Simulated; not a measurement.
**CaF2: the effect of functional**

CaF2:

```
Ca F
1.0
     3.72441    0.00000    0.00000
     0.00000    3.72441    0.00000
     0.00000    0.00000    3.00261
Ca F
1 2
Direct
  0.00000 0.00000 0.50000
  0.50000 0.00000 0.00000
  0.00000 0.50000 0.00000
```

The cell comes from a database or a generator and needn't be the stable form of this composition.

The cell isn't the ideal one: volume scaled by 0.98.

Alike in all runs:

| Quantity | Value |
| --- | --- |
| Program | unnamed code |
| Task | single point |
| Potentials or basis | all-electron LAPW, scalar-relativistic |
| Basis error allowed | 0.002 eV/atom |
| k mesh | 7 × 7 × 9 |
| Occupations | fermi-dirac, width 0.05 eV |
| Spin | no spin polarisation |

One run gave: gap on the mesh 4.96 eV; pressure -6.9 GPa. Which functional did it use?
A. LDA
B. r2SCAN
C. PBEsol

A.

| functional | cutoff | gap on the mesh (eV) | pressure (GPa) |
| --- | --- | --- | --- |
| LDA | 234 eV (chosen from the basis error) | 4.96 | -6.9 |
| PBEsol | 235 eV (chosen from the basis error) | 5.10 | -2.5 |
| r2SCAN | 235 eV (chosen from the basis error) | 5.87 | -1.8 |

Caveats: an odd mesh through Γ misses points on the zone boundary, where band edges often lie.

Wall-clock times with 3 atoms in the input: LDA single point, 5.3 s; PBEsol single point, 5.6 s; r2SCAN single point, 6.8 s. They ran on 2 threads of Arm Neoverse V1. The times give a sense of scale, and aren't a controlled comparison. The hosts were shared, so the times are rough. The program was a development build.
